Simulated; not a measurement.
# What DFT gives for BaHI

```
I Ba H
1.0
     4.72325    0.00000    0.00000
     0.00000    4.72325    0.00000
     0.00000    0.00000    7.76392
I Ba H
2 2 2
Direct
  0.25000 0.25000 0.65780
  0.75000 0.75000 0.34220
  0.25000 0.25000 0.17670
  0.75000 0.75000 0.82330
  0.75000 0.25000 0.00000
  0.25000 0.75000 0.00000
```

Single point with PBE, no spin polarisation. Cutoff 420 eV, PAW datasets, 6×6×4 Γ-centred k mesh, fermi-dirac filling (width 0.1 eV).

Q: What is the formation energy?

A: -1.24 eV an atom against the elements' usual phases (free molecules for gases, crystals otherwise, with no correction for O₂ or N₂), so it is bound against them; other compounds may still compete. Relaxing would lower it.

Q: How is the charge shared?

A: Bader charges in e: Ba +1.42, H -0.69, I -0.73. In the mean Ba gives up most and I takes most.

Q: Is there a gap, and of what kind?

A: The gap is 2.67 eV, direct at the points sampled. A semilocal functional usually gives too small a gap.

Q: Describe some of the short contacts.

A: Ba–H at 2.73 Å: least valence density 0.13 e/Å³ and ELF 0.16 there, a closed-shell (ionic or weak) contact. I–H at 3.55 Å: least valence density 0.05 e/Å³ and ELF 0.09 there, a closed-shell (ionic or weak) contact. I–Ba at 3.58 Å: least valence density 0.10 e/Å³ and ELF 0.10 there, a closed-shell (ionic or weak) contact. These are pseudo-fields; inside the PAW spheres they differ from the all-electron ones.

Origin: a database entry at a rescaled volume. Caveats: no spin-orbit coupling, which can shift this gap by tenths of an eV.

Time and hardware: the run behind this (6 atoms in its input) needed 49 s (wall time) on one thread (processor not recorded). The program was a development build.
